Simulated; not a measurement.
TiPd:

```
Pd Ti
1.0
     3.18000    0.00000    0.00000
     0.00000    3.18000    0.00000
     0.00000    0.00000    3.18000
Pd Ti
1 1
Direct
  0.00000 0.00000 0.00000
  0.50000 0.50000 0.50000
```

Base run:

```yaml
Program: an electronic-structure code
Functional: BLYP
Potentials_or_basis: all-electron LAPW, scalar-relativistic
Cutoff: 253 eV (chosen from the basis error)
Basis_error_allowed: 0.001 eV/atom
k_mesh: 8 × 8 × 8
Occupations: fermi-dirac, width 0.05 eV
Spin: no spin polarisation
```

Its results: pressure 5.7 GPa.

Problem. The run is repeated on the same cell with these changes: functional from BLYP to PBE; occupations from fermi-dirac, width 0.05 eV to gaussian, width 0.028 eV. What comes out?

Solution. Pressure -0.5 GPa.

Run times: of two timed runs behind this (inputs of 2 atoms), the shorter needed 12 s of wall time and the longer 15 s, on one thread of Arm Neoverse V1. The hosts were shared with other jobs. The program was a development build.
